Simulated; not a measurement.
A run of the program is set up as follows.

Contents of input.yaml:

```yaml
crystal:
  lattice:
    - [3.18, 0.0, 0.0]
    - [0.0, 3.18, 0.0]
    - [0.0, 0.0, 3.18]
  atoms:
    - { symbol: Pd, position: [0.0, 0.0, 0.0] }
    - { symbol: Ti, position: [0.5, 0.5, 0.5] }
hamiltonian:
  xc: pbe
  pseudopotentials: { kind: paw }
kpoints:
  mp_grid: { grid: [8, 8, 8] }
scf:
  occupations: { method: gaussian, width: 0.026 }
output:
  forces: true
  stress: true
  eigenvalues: true
  write_density: true
  write_potential: true
  elf: true
  volumetric_format: npy
```

Potentials or basis: built-in PAW.

Run with:

```sh
$ dft run input.yaml --threads 2 --pin off --max-ram 5632MiB --backend cpu --events-out ev --progress --plain --runs-dir out
```

(1) Predict the band gap on the k mesh.

(2) Estimate the pressure.

Results:

(1) none (metal or under the smearing width).

(2) -0.4 GPa.

Timing: the PBE single point behind this (2 atoms in its input) took 0.36 s on 2 threads of AMD EPYC 9R45 (Zen 5), with a peak memory of 0.35 GiB. The host was shared with other jobs. The program was a development build.
